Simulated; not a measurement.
**PbBrF in 5 trial structures**

PbBrF was placed in 5 structures, taken from a database of computed structures, borrowed from other compounds or built from prototypes, and relaxed with PBEsol and then r2SCAN+rVV10 in a PAW code, symmetry kept. Energies are static, from a final single point; gaps are the least over its mesh and special points. Computed values for non-magnetic cells; some structures come from databases, others from prototypes and may be hypothetical.

| start | ends in | volume (Å³/atom) | energy, r2SCAN+rVV10 (meV/atom) | gap, r2SCAN+rVV10 (eV) | shaken (PBEsol) |
| --- | --- | --- | --- | --- | --- |
| AlClO type (No. 59) | Pmmn | 28.25 | 210 | 3.10 | falls 151 meV |
| PbFCl type | P4/nmm | 21.89 | 0 | 2.92 | returns (6 atoms) |
| CrClO type (No. 59) | Pmmn | 28.25 | 210 | 3.10 | falls 150 meV |
| YOF type (No. 166) | R-3m | 25.82 | 111 | 3.38 | returns (6 atoms) |
| database cell P4/nmm (6 atoms) | P4/nmm | 21.90 | 0 | 2.92 | returns (6 atoms) |

Energies count from the lowest cell; the last column tells what a randomly displaced small cell does when relaxed without symmetry, which tests only the distortions that fit it.

Of the symmetric cells the lowest is the one started from database cell P4/nmm (6 atoms), which ends in P4/nmm (No. 129), 111 meV an atom below the next (YOF type (No. 166)). With PBEsol some shaken cells land within 15 meV an atom of the lowest symmetric one. Other structures, not tried here, could lie lower.

The start from PbFCl type relaxes into the same structure as database cell P4/nmm (6 atoms). The start from CrClO type (No. 59) relaxes into the same structure as AlClO type (No. 59). The falls are PBEsol's, in meV an atom on the shaken cell's own mesh; a cell that falls isn't a minimum, and its place in the table may change once it distorts.

The cells in order of energy (the first three):
- database cell P4/nmm (6 atoms): P4/nmm, 21.90 Å³ an atom. Pb is surrounded by 4 F at 2.54 Å and 4 Br at 3.18 Å; Br is surrounded by 4 Pb at 3.18 Å and 4 F at 3.37 Å; F is surrounded by 4 Pb at 2.54 Å and 4 Br at 3.37 Å.
- YOF type (No. 166): R-3m, 25.82 Å³ an atom. Pb is surrounded by 4 F at 2.56–2.58 Å and 3 Br at 3.01 Å; Br is surrounded by 3 Pb at 3.01 Å; F is surrounded by 4 Pb at 2.56–2.58 Å.
- AlClO type (No. 59): Pmmn, 28.25 Å³ an atom. Around Pb lie 4 F at 2.47–2.72 Å and 2 Br at 2.88 Å; around Br lie 2 Pb at 2.88 Å; around F lie 4 Pb at 2.47–2.72 Å.

The lowest symmetric cell:
```
CELL_PARAMETERS angstrom
4.17101 0.00000 0.00000
0.00000 4.17101 0.00000
0.00000 0.00000 7.55309
ATOMIC_POSITIONS crystal
Pb 0.00000 0.50000 0.80819
Pb 0.50000 0.00000 0.19181
Br 0.50000 0.00000 0.65034
Br 0.00000 0.50000 0.34966
F 0.50000 0.50000 0.00000
F 0.00000 0.00000 0.00000
```

Spin-orbit coupling is left out; in compounds of Pb, Bi, Tl or Hg it can lower a gap by up to about 1 eV, split its edges or invert the bands.

Wall-clock times with 6 atoms in the input: r2SCAN+rVV10 single point (5 runs), 17 to 39 s each; PBEsol relaxation (10 runs), 19 s to 5.8 min each; r2SCAN+rVV10 relaxation (5 runs), 47 s to 2.9 min each. They ran on 2 threads of various Arm Neoverse and Intel Xeon processors. Launch command: `dft run input.yaml --threads 2 --pin off --max-ram 2211MiB --backend cpu --events-out ev --progress --plain --runs-dir out`. The times give a sense of scale, and aren't a controlled comparison. The hosts were shared, and the program was a development build.
